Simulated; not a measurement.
# ZrPt$_{3}$: sound and stiffness along [100], [110] and [111]

Level of theory: DFT PBEsol, scalar-relativistic, plane waves, PAW. Plane waves to 420 eV; Γ-centred k mesh 10×10×10; Fermi-Dirac smearing of 0.15 eV. No spin polarisation.

Relaxed structure:
```yaml
crystal:
  lattice:
    - [3.99717, 0.00000, 0.00000]
    - [0.00000, 3.99717, 0.00000]
    - [0.00000, 0.00000, 3.99717]
  atoms:
    - { symbol: Zr, position: [0.00000, 0.00000, 0.00000] }
    - { symbol: Pt, position: [0.00000, 0.50000, 0.50000] }
    - { symbol: Pt, position: [0.50000, 0.00000, 0.50000] }
    - { symbol: Pt, position: [0.50000, 0.50000, 0.00000] }
```

In a metal, frequencies and elastic constants depend on the k mesh and the smearing, soft modes and shear constants most. Spin–orbit coupling is left out, which can shift energies with elements as heavy as these.

With ions relaxed, on the cubic axes: C11 = 374.7, C12 = 186.6, C44 = 135.6 GPa. The density is 17.589 g/cm³.

Question: Is the crystal stable against strain, and how anisotropic is it?

Answer: Born's conditions hold: C11 + 2C12 = 747.9, C11 − C12 = 188.1 and C44 = 135.6 GPa are all positive. B = (C11 + 2C12)/3 = 249.3 GPa. The two shear moduli are C44 and C′ = (C11 − C12)/2 = 94.0 GPa, so Zener's ratio is A = C44/C′ = 1.44: the tetragonal shear C′ is the soft one, as in many fcc and bcc metals and zincblende crystals. The Cauchy pressure C12 − C44 is 51.0 GPa; it would vanish for pair forces between atoms on inversion centres at zero pressure, and a positive value is usual with metallic or many-body binding, and where atoms off inversion centres relax under shear, which lowers C44.

Question: Give the sound speeds along the three symmetry directions.

Answer: The Christoffel equation gives ρv² for each branch:
```tsv
direction	branch	ρv²	GPa	v (m/s)
[100]	L	C11	374.7	4615
[100]	T (×2)	C44	135.6	2777
[110]	L	(C11 + C12 + 2C44)/2	416.2	4865
[110]	T, u ∥ [001]	C44	135.6	2777
[110]	T, u ∥ [1-10]	(C11 − C12)/2	94.0	2312
[111]	L	(C11 + 2C12 + 4C44)/3	430.1	4945
[111]	T (×2)	(C11 − C12 + C44)/3	107.9	2477
```

Question: How does Young's modulus depend on direction?

Answer: Inverting gives S11 = 3.991, S12 = -1.327, S44 = 7.375 TPa⁻¹. Along a unit vector (l, m, n), 1/E = S11 − 2(S11 − S12 − S44/2)(l²m² + m²n² + n²l²), where the last bracket is 0, 1/4 and 1/3 for [100], [110] and [111]: E = 251, 315 and 344 GPa. With A > 1 the body diagonal is stiffest. For a film on (001), the biaxial modulus is C11 + C12 − 2C12²/C11 = 375 GPa and the normal strain is −2C12/C11 = -1.00 times the in-plane one.

Wall time of the runs: PBEsol elastic-constant run (4 atoms), 97 s on one thread of Arm Neoverse V1; PBEsol phonon run, 3.6 min on one thread of Arm Neoverse V2. Launch command: `dft run input.yaml --threads 1 --pin off --max-ram 3072MiB --backend cpu --events-out ev --progress --plain --runs-dir out`. This isn't a like-for-like benchmark. The hosts were shared with other jobs. The program was a development build.
